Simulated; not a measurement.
## 177Hf fingerprints of the forms of Li₈HfO₆

All values are calculated (DFT, r2SCAN, plane waves and PAW, scalar-relativistic, 500 eV cutoff), not measured. Q(177Hf) = 3365 mb, I = 7/2. The cells come from the Materials Project (computed, not necessarily observed phases), with the atoms as given. Calculated pressures reach 3 GPa in size and forces 0.2 eV/Å in them. Spin–orbit coupling is left out, which moves gradients at and beside heavy atoms (Hf) by some per cent and at some sites by far more.

Question: A calculated 177Hf parameter set reads: |C_Q| = 469 MHz, η = 0.00. Which structure does it belong to?
A.
Li8HfO6
```cif
data_Li8HfO6
_symmetry_space_group_name_H-M 'R-3:H'
_symmetry_Int_Tables_number 148
_cell_length_a 5.4315
_cell_length_b 5.4315
_cell_length_c 15.2872
_cell_angle_alpha 90.000
_cell_angle_beta 90.000
_cell_angle_gamma 120.000
loop_
_atom_site_label
_atom_site_type_symbol
_atom_site_symmetry_multiplicity
_atom_site_Wyckoff_symbol
_atom_site_fract_x
_atom_site_fract_y
_atom_site_fract_z
Li1 Li 18 f 0.9588 0.6482 0.5451
Li4 Li 6 c 0.0000 0.0000 0.6555
Hf Hf 3 a 0.0000 0.0000 0.0000
O O 18 f 0.9713 0.6492 0.4144
```
B.
Li8HfO6
Space group P6_3cm (No. 185); a = 5.7235, c = 10.9114 Å, γ = 120.00°.

```
site  Wyckoff  site symmetry       x       y       z
 Li1       6c            ..m  0.6779  0.6779  0.2685
 Li2       6c            ..m  0.5907  0.5907  0.6273
 Li5       4b            3..  0.6667  0.3333  0.9073
  Hf       2a            3.m  0.0000  0.0000  0.4956
 O19       6c            ..m  0.6706  0.6706  0.4485
 O21       4b            3..  0.6667  0.3333  0.7129
 O22       2a            3.m  0.0000  0.0000  0.6766
```

Answer: A. Li8HfO6 in R-3 gives |C_Q| = 469 MHz, η = 0.00; there Hf has 6 O at 2.09 Å. Li8HfO6 in P6_3cm gives |C_Q| = 1473 MHz, η = 0.00; there Hf has 4 O at 1.95–1.98 Å.

Of two timed runs behind this (inputs of 15 to 30 atoms), the shorter took 30 s of wall time and the longer 60 s, on one thread of Arm Neoverse V2 or Intel Xeon 6975P-C (Granite Rapids). Launch command: `dft run input.yaml --threads 1 --pin off --max-ram 2560MiB --backend cpu --events-out ev --progress --plain --runs-dir out`. The hosts were shared with other jobs. The program was a development build.
